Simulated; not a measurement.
# ThRu2 (Fd-3m): band structure with HSEsol+D3(BJ)

Aim: the band structure of ThRu2 with HSEsol+D3(BJ).

Everything below comes from runs of the program. Logs are shortened: lines on timing, memory, paths and dates and some standing lists are left out, and cuts for length are marked.

## Step 1: The structure

Symmetry: Fd-3m, No. 227, cubic system. Conventional cell: a = 7.652 Å, b = 7.652 Å, c = 7.652 Å, α = 90.00°, β = 90.00°, γ = 90.00°. Around Th (site symmetry -43m) lie 12 Ru at 3.17 Å and 4 Th at 3.31 Å. Around Ru (site symmetry -3m) lie 6 Ru at 2.71 Å.

## Step 2: Band structure, HSEsol+D3(BJ)

File input.yaml:

```yaml
crystal:
  lattice:
    - [0.0, 3.826, 3.826]
    - [3.826, 0.0, 3.826]
    - [3.826, 3.826, 0.0]
  atoms:
    - { symbol: Th, position: [0.75, 0.75, 0.75] }
    - { symbol: Th, position: [0.5, 0.5, 0.5] }
    - { symbol: Ru, position: [0.125, 0.625, 0.125] }
    - { symbol: Ru, position: [0.125, 0.125, 0.625] }
    - { symbol: Ru, position: [0.625, 0.125, 0.125] }
    - { symbol: Ru, position: [0.125, 0.125, 0.125] }
hamiltonian:
  xc:
    exchange: hjs_pbesol
    correlation: pbesol
    exx: { coeff: 0.25, omega: 0.207 }
  pseudopotentials: { kind: paw, core: small }
  dispersion: d3bj
kpoints:
  mp_grid: { grid: [5, 5, 5] }
  band_path:
    path:
      - [[0.0, 0.0, 0.0], [0.5, 0.0, 0.5], [0.5, 0.25, 0.75], [0.375, 0.375, 0.75], [0.0, 0.0, 0.0], [0.5, 0.5, 0.5], [0.625, 0.25, 0.625], [0.5, 0.25, 0.75], [0.5, 0.5, 0.5], [0.375, 0.375, 0.75]]
      - [[0.625, 0.25, 0.625], [0.5, 0.0, 0.5]]
    npoints: 4
scf:
  occupations: { method: gaussian, width: 0.05 }
  n_extra_bands: 15
output:
  forces: true
  stress: true
  eigenvalues: true
  fatbands: false
```

Potentials or basis: built-in PAW.

Started as:

```sh
> dft run input.yaml --threads 2 --pin off --max-ram 5120MiB --backend cpu --events-out ev --progress --plain --runs-dir out
```

The program printed:

```text
Warning: of Th, Ru the run reads no dataset of the core that `hamiltonian.pseudopotentials.core` asks for: this build lists none beside the file that it uses, or the input names that file
Warning: the engine holds no damping parameters fitted to this dispersion correction and functional, so the run takes those fitted to pbesol (hamiltonian.dispersion, under Limitations)
Warning: output.stress: scf.convergence.dr2_threshold = 1e-7 eV (the SCF's general default) is looser than the 6e-10 eV advised for a printed stress (1e-10 eV for each atom of the cell: 6). What an SCF threshold leaves in a stress goes as its square root, and in the free energy as the threshold itself, and one threshold admits the most on a small cell: of the crystals measured, under no hybrid functional and no lock of the moments, on runs that ended without the residual-converged pass, on stresses that held no estimate of that error, the worst erred by over 100 MPa in a component at 1e-7 eV an atom and by under 5 at 1e-10. Set scf.convergence.dr2_threshold to 6e-10 eV or tighter. The threshold is an SCF's pass mark: one that does not reach it within its budget of iterations ends unconverged, or closes short of it on a stop that the run arms, and scf.convergence.dr2_threshold's page says what that costs each kind of run
Warning: output.stress: scf.exx.energy_threshold = 1e-6 eV is looser than the 6e-8 eV advised for a stress under a hybrid functional (1e-8 eV for each atom of the cell: 6). Every SCF of the exchange loop can meet its threshold on dr2 while the loop round them stops early: no threshold on dr2 bounds what that leaves in the stress. Set scf.exx.energy_threshold to 6e-8 eV or tighter. The threshold is the loop's pass mark: a loop that does not reach it within its budget of cycles ends unconverged, and scf.exx.energy_threshold's page has the law
Warning: RAYON_NUM_THREADS=2 ignored (pool sized by the plan → 2); use --threads N
scf.n_extra_bands = 15 over 44 filled bands (N_el = 88.0): the run solves 59 bands
Engine: dft, aarch64-unknown-linux-gnu
Pseudopotentials: kind: paw
Pseudopotential: Th, paw, valence charge 12, recommended cutoff 420 eV (normal), Th.paw
Pseudopotential: Ru, paw, valence charge 16, recommended cutoff 420 eV (normal), Ru.paw
Functional definition: unnamed
  parameter a_1 = 0.25
  parameter omega_1 = 0.207/angstrom
  exchange = pbe_x(mu = 0.12345679012345678) + (-a_1)*hjs_pbesol_x_sr(omega_1) + a_1*exact_x_sr(omega_1)
  correlation = pbe_c(beta = 0.046)
Crystal: 6 atoms, lattice volume = 112.012 Å³
Basis set: ecut = 420 eV, 2133 PW (Γ), exchange–correlation on 80×80×80 points (8 copies of the dense FFT grid, shifted against one another)
Bands: 59, of which v1, the nominal top of the filled ones, is band 44 counted from 1 (43 counted from 0)
Symmetry: 48 space group operations
Space group: Fd-3m (ITA 227), of the structure as read, at distance tolerance 4.8e-5 Å
k-points: 10 of 125
Non-local potential: Th, projectors of the file, l = 0: 3, l = 1: 2, l = 2: 2, l = 3: 3
Non-local potential: Ru, projectors of the file, l = 0: 3, l = 1: 2, l = 2: 2, l = 3: 1
PAW form: soft (Blöchl's): semilocal exchange-correlation on the pseudo side does not see the compensation charge
PAW frozen core: Th, regenerated for the run's functional, and the local potential with it (the file was generated under x = pbe(κ = 0.804, μ = 0.2195149727645171), c = pbe(β = 0.06672455060314922))
PAW frozen core: Ru, regenerated for the run's functional, and the local potential with it (the file was generated under x = pbe(κ = 0.804, μ = 0.2195149727645171), c = pbe(β = 0.06672455060314922))
PAW one-centre angular grid: Th, 590 points (default); XC on 64 Gauss nodes
PAW one-centre angular grid: Ru, 590 points (default); XC on 64 Gauss nodes
Initial density: superposition of atomic densities (neutral atoms: chi_scale 0, normalization atom), corrected by the library's trained network
Initial wavefunctions: pseudopotential atomic-orbital guess
Functional: x = pbesol(κ = 0.804, μ = 0.12345679012345678), c = pbesol(β = 0.046), warm-up for x = hjs_pbesol + 0.25 (exact − hjs_pbesol) at short range (ω = 0.207 Å⁻¹), c = pbesol(β = 0.046)
SCF iter   1: F=—  HF=-49383.535352 eV  |F-HF|=—  |Δ(HF+E_count)|=         —  Δρ=1.10e-2  dr2=2.00e-1  ethr=1.77e-3  ⟨swp⟩=5.3  Hψ=2545  notcnv=0
preconditioner: auto → Kerker (q_TF=auto, 2.621 Å⁻¹)  [metal: Δε(μ)=0.031 eV  Ē_g=7.780 eV  σ=0.050 eV  W_gap=0.34  n_scr=26 (ndim 8)  ℏωp=25.3 eV  f_vac=0.000  D(μ)=13.04/eV (n_scr^D=168)]
SCF iter   2: F=—  HF=-49383.514273 eV  |F-HF|=—  |Δ(HF+E_count)|=   2.11e-2  Δρ=4.52e-3  dr2=3.32e-2  ethr=2.27e-4  ⟨swp⟩=3.0  Hψ=1196  notcnv=0
SCF iter   3: F=—  HF=-49383.513524 eV  |F-HF|=—  |Δ(HF+E_count)|=   7.49e-4  Δρ=1.46e-3  dr2=4.47e-3  ethr=3.77e-5  ⟨swp⟩=4.8  Hψ=1593  notcnv=0  defer=4
iter 4 solved again at ethr=1.14e-7 eV; its pass at ethr=5.08e-6 eV (dr2=1.00e-4 eV) is discarded
SCF iter   4: F=—  HF=-49383.513178 eV  |F-HF|=—  |Δ(HF+E_count)|=   3.46e-4  Δρ=2.21e-4  dr2=4.09e-5  ethr=1.14e-7  ⟨swp⟩=5.1  Hψ=2783  notcnv=0  defer=1
eigensolver tolerance schedule: the retry pair's looser diagonalisation over-reported the residual by 1.45 of it (diagonalisation noise at 1.53 of the residual, at the tolerance the schedule requests for it); recorded, not acted on — ethr = c·dr2/N_el stays at c = 1.0e-1
[... 43 lines left out ...]
Frozen-core exchange: fock
SCF iter   1: F=—  HF=-49553.242098 eV  |F-HF|=—  |Δ(HF+E_count)|=         —  Δρ=5.76e-6  dr2=2.33e-8  ethr=5.54e-10  ⟨swp⟩=12.1  Hψ=1663  notcnv=0
preconditioner: auto → none  [insulator: Δε(μ)=0.090 eV  Ē_g=9.203 eV  σ=0.050 eV  W_gap=0.61  n_scr=26 (ndim 8)  ℏωp=25.3 eV  f_vac=0.000  D(μ)=9.49/eV (n_scr^D=112)]
SCF iter   2: F=—  HF=-49553.242098 eV  |F-HF|=—  |Δ(HF+E_count)|=   1.43e-8  Δρ=5.48e-6  dr2=4.27e-8  ethr=2.22e-11  ⟨swp⟩=6.3  Hψ=1468  notcnv=0  defer=19
SCF iter   3: F=—  HF=-49553.242098 eV  |F-HF|=—  |Δ(HF+E_count)|=   1.34e-9  Δρ=3.96e-6  dr2=1.36e-8  ethr=2.22e-11  ⟨swp⟩=5.9  Hψ=1373  notcnv=0  defer=17
SCF iter   4: F=-49553.242098 eV  HF=-49553.242098 eV  |F-HF|=1.56e-9  |Δ(HF+E_count)|=   1.70e-9  Δρ=1.68e-6  dr2=1.88e-9  ethr=1.44e-11  ⟨swp⟩=5.9  Hψ=1133  notcnv=0  defer=19
SCF 4 converged in 4 iterations: F = -49553.242098 eV  dr2 = 1.88e-9
  Residual-converged pass: ⟨swp⟩=3.0  Hψ=1164  notcnv=0  max |occ|·‖R‖ = 2.4e-6 eV (tolerance 2.4e-6 eV)  dr2=1.78e-9  dr2_onsite=7.53e-11  max |Δocc| = 2.1e-11
hybrid outer 3: dexx = +2.669e-8 eV, tail = 4.01e-9 eV, Δε = 1.28e-4 eV (about 3.14e-5 eV left of the loop's levels), ΔF = 9.25e-18 eV/Å (tail 3.70e-18)
NSCF: frozen V_eff on 42 k-points
hybrid SCF converged: 3 outer / 20 inner (+9 warm-up), last move |dexx| = 2.67e-8 eV, tail = 4.01e-9 eV
Stability not checked: this state was not tested for a lower state beside it, because the functional holds exact exchange (a hybrid, or Hartree-Fock), whose exchange loop this test does not read (fock_operator; see scf.lower_state_search)
Free energy (F): -49553.242098 eV
Frozen-core exchange: fock
Harris-Foulkes:  -49553.242098 eV  (|F-HF|=1.56e-9)
Internal energy: -49553.230230 eV  (E = F + TS)
E sigma→0 (E₀):  -49553.236164 eV
Entropy (-TS):   -0.011868 eV (-1.978 meV/atom)
Fermi energy:    20.067835 eV
--- Per-component energies (eV) ---
  E_band       = -443.866635
  E_kinetic    = 2516.344553
  E_local      = -7289.850779  (includes V_loc(G=0)·N_el)
  E_nonlocal   = 1691.268840
  E_hartree    = 2551.662855
  E_xc         = -1222.142148
  E_vxc        = -1046.359998  (∫ρ·V_xc dr)
  E_exx        = -263.665876  (= α·E_x^exact, valence–valence)
  E_paw        = -37560.421596  (= ΣΔE_a)
  E_vpaw       = -891.259229  (= ΣTr[D̂ρ^β])
  E_aug_tail   = -0.000772  (compensation charges beyond the density's cutoff)
  E_ewald      = -9971.229145
  E_disp       = -3.709356  (pairwise vdW)
  E_core_change = -1.486802  (= ΣΔE_core)
  E_smearing   = -0.011868  (= −TS)
  E_closure    = -0.000003  (closes the sum)
  Σ components = -49553.242098   (vs F -49553.242098, Δ=-7.28e-12)
--- Forces (eV/Å), atoms counted from 1 ---
  atom   1  Th    -0.00000000     0.00000000    -0.00000000
  atom   2  Th     0.00000000     0.00000000     0.00000000
  atom   3  Ru     0.00000000    -0.00000000     0.00000000
  atom   4  Ru     0.00000000    -0.00000000     0.00000000
  atom   5  Ru     0.00000000    -0.00000000    -0.00000000
  atom   6  Ru     0.00000000     0.00000000    -0.00000000
  max |Σ_I F_I| component: 4.63e-18 eV/Å
--- Stress (GPa, compression-positive) ---
      -13.392713      -0.000000       0.000000
       -0.000000     -13.392713      -0.000000
       -0.000000      -0.000000     -13.392713
  P = ⅓ Tr σ = -13.3927 GPa (-133.927 kbar)
--- Band table (eV; the first three rows and the last of 10) ---
  k-point 0: bands = ["-56.6195", "-56.4939", "-56.4939", "-56.4939", "-25.8823", "-25.4017", "-25.4017", "-25.4017", "-25.2407", "-25.2407", "-24.9004", "-24.9004", "-24.9004", "-24.8475", "-24.8475", "-24.8475", "-22.0453", "-21.6319", "0.4714", "0.4714", "0.4714", "1.7780", "1.7780", "1.7780", "12.7058", "14.0200", "14.7370", "14.7370", "14.7370", "16.0923", "16.0923", "16.9823", "16.9823", "16.9823", "18.5041", "18.5041", "19.1022", "19.1022", "19.1022", "19.4169", "19.4169", "19.4169", "19.7204", "19.7204", "20.9629", "20.9629", "20.9629", "21.7434", "22.9054", "22.9079", "22.9079", "22.9079", "22.9227", "22.9227", "22.9227", "22.9561", "22.9561", "22.9561", "24.4661"]
  k-point 1: bands = ["-56.6108", "-56.5027", "-56.4939", "-56.4939", "-25.8267", "-25.3880", "-25.3765", "-25.3765", "-25.2257", "-25.2257", "-24.9350", "-24.9350", "-24.9279", "-24.9003", "-24.8556", "-24.8556", "-22.0101", "-21.6620", "0.4437", "0.4437", "0.4986", "1.7159", "1.8255", "1.8255", "13.2465", "14.3925", "14.9405", "14.9405", "15.0788", "16.2179", "16.2179", "16.4025", "16.5884", "16.5884", "18.4226", "18.4226", "18.6525", "19.0178", "19.0178", "19.2519", "19.4813", "19.4813", "19.9462", "20.0202", "20.0202", "20.5831", "20.5831", "20.7702", "22.3490", "22.3490", "22.9109", "22.9299", "23.0981", "23.0981", "23.2355", "23.5719", "23.6479", "23.6479", "24.5407"]
  k-point 2: bands = ["-56.5925", "-56.5213", "-56.4939", "-56.4939", "-25.7257", "-25.3408", "-25.3408", "-25.3135", "-25.1576", "-25.1576", "-25.1210", "-25.0377", "-25.0377", "-24.9002", "-24.8608", "-24.8608", "-21.9391", "-21.7246", "0.4041", "0.4041", "0.4260", "1.7809", "1.8965", "1.8965", "14.0559", "15.0037", "15.2381", "15.2381", "15.5791", "16.2168", "16.3587", "16.3587", "16.7804", "16.7804", "17.5577", "17.8508", "17.8508", "18.1215", "18.2367", "18.2367", "19.0216", "19.3366", "19.3366", "20.1575", "20.1575", "20.7600", "20.7600", "20.8324", "22.5028", "22.5028", "22.9161", "22.9162", "23.3122", "23.4282", "23.4282", "23.7819", "23.9938", "23.9938", "24.2318"]
  k-point 9: bands = ["-56.5727", "-56.5413", "-56.4939", "-56.4939", "-25.5967", "-25.4343", "-25.2804", "-25.2360", "-25.2087", "-25.1768", "-25.0693", "-25.0560", "-25.0385", "-24.9472", "-24.9215", "-24.9033", "-21.8765", "-21.7827", "0.1804", "0.2721", "0.9326", "1.3065", "2.0466", "2.1176", "14.8547", "15.0958", "15.3715", "15.6279", "15.9373", "16.1302", "16.3851", "16.4241", "16.6001", "16.8568", "17.1681", "17.2167", "17.5745", "17.7049", "17.8843", "18.5496", "18.6089", "19.1253", "19.1293", "19.3101", "20.2655", "20.8459", "21.2021", "21.7080", "22.2090", "22.2663", "22.7428", "23.0194", "23.2336", "23.3849", "23.7365", "23.7725", "24.1798", "24.2685", "24.2973"]
```

It took 24 min on 2 threads of Arm Neoverse V1, shared host; peak memory 2.5 GiB.

Results:

```yaml
Free_energy: -49553.2421 eV
Pressure: -13.4 GPa
Band_gap_on_the_k_mesh: none (metal or under the smearing width)
```

Levels at the corners of the path, in eV from the Fermi level:
| point | band 40 | band 41 | band 42 | band 43 | band 44 | band 45 | band 46 | band 47 | band 48 | band 49 |
| --- | --- | --- | --- | --- | --- | --- | --- | --- | --- | --- |
| Γ | -0.65 | -0.65 | -0.65 | -0.35 | -0.35 | 0.90 | 0.90 | 0.90 | 1.68 | 2.84 |
| X | -2.50 | -1.41 | -1.41 | -0.33 | -0.33 | 0.01 | 0.01 | 0.85 | 0.85 | 2.21 |
| W | -2.15 | -1.08 | -1.08 | -0.98 | -0.98 | 0.47 | 0.47 | 1.42 | 1.42 | 2.38 |
| K | -1.70 | -1.52 | -1.04 | -0.92 | -0.91 | 0.17 | 0.68 | 1.31 | 1.49 | 2.18 |
| Γ | -0.65 | -0.65 | -0.65 | -0.35 | -0.35 | 0.90 | 0.90 | 0.90 | 1.68 | 2.84 |
| L | -1.93 | -1.08 | -0.74 | -0.74 | 0.24 | 0.24 | 0.51 | 0.51 | 0.95 | 2.65 |
| U | -1.70 | -1.52 | -1.04 | -0.92 | -0.91 | 0.17 | 0.68 | 1.31 | 1.49 | 2.18 |
| W | -2.15 | -1.08 | -1.08 | -0.98 | -0.98 | 0.47 | 0.47 | 1.42 | 1.42 | 2.38 |
| L | -1.93 | -1.08 | -0.74 | -0.74 | 0.24 | 0.24 | 0.51 | 0.51 | 0.95 | 2.65 |
| K | -1.70 | -1.52 | -1.04 | -0.92 | -0.91 | 0.17 | 0.68 | 1.31 | 1.49 | 2.18 |
| U | -1.70 | -1.52 | -1.04 | -0.92 | -0.91 | 0.17 | 0.68 | 1.31 | 1.49 | 2.18 |
| X | -2.50 | -1.41 | -1.41 | -0.33 | -0.33 | 0.01 | 0.01 | 0.85 | 0.85 | 2.21 |

Caveat: the magnetic or orbital state may not be the lowest; spin-orbit coupling is left out, which moves the levels of the heavy elements; pairwise dispersion overbinds metals, which lowers pressure and volume; the PAW data sets come from PBE, with cores solved anew for the run's functional, which leaves a small shift of forces and pressure; the dispersion damping was fitted for another functional or another form of the correction; the thresholds are loose for stress.

## Step 3: The reference run

An earlier run on the cell as given: functional PBE; potentials or basis built-in PAW; cutoff 420 eV (not typed: the program's choice for these potentials); k mesh 6 × 6 × 6; occupations fermi-dirac, width 0.05 eV; no spin polarisation.

* Pressure: 1.1 GPa
* Band gap on the k mesh: none (metal or under the smearing width)
